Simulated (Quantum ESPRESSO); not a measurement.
## TiH2 under changes of volume

One of the cells (7.251 Å³/atom); the others are scaled copies at fixed shape and fractional positions:

```
Ti H
1.0
    -1.59650    1.59650    2.13350
     1.59650   -1.59650    2.13350
     1.59650    1.59650   -2.13350
Ti H
1 2
Cartesian
  0.0000 0.0000 0.0000
  1.5965 0.0000 1.0668
  0.0000 1.5965 1.0668
```

| Quantity | Value |
| --- | --- |
| Program | Quantum ESPRESSO 7.5 |
| Functional | PBE |
| Potentials or basis | SSSP 1.3 efficiency PBE |
| Cutoff | 816 eV |
| Density cutoff | 6531 eV |
| k mesh | 12 × 12 × 12 |
| Occupations | fermi-dirac, width 0.05 eV |
| Spin | no spin polarisation |

```csv
volume (Å³/atom),energy over the lowest point (meV/atom),pressure (GPa)
6.815,?,?
6.961,3.29,5.0
7.106,0.27,1.8
7.251,0.00,-1.1
7.396,2.21,-3.7
7.541,6.67,-6.1
7.686,13.16,-8.2
```

Question: What does the run at 6.815 Å³/atom give?

Answer: Energy over the lowest point 9.34 meV/atom; pressure 8.5 GPa.

Worked out: A Birch-Murnaghan fit of order 3 (a polynomial in V^(-2/3)) to the other rows has its minimum at 7.19 Å³/atom with B0 = V·E''(V) = 142 GPa and B' = 4.0 at fixed shape and positions, which overstates the stiffness. It gives 9.40 meV/atom at 6.815 Å³/atom, against the run's 9.34, and -dE/dV = 8.5 GPa, against 8.5.

Energies are extrapolated to zero smearing.

Timing: 7 timed runs behind this (PBE single point; inputs of 3 atoms) needed 20 to 23 s of wall time each (median 22 s), on one thread of Intel Xeon 6975P-C (Granite Rapids). Launch command: `OMP_NUM_THREADS=1 pw.x -in pw.in > pw.out`. The hosts were shared with other jobs, which can slow a run.
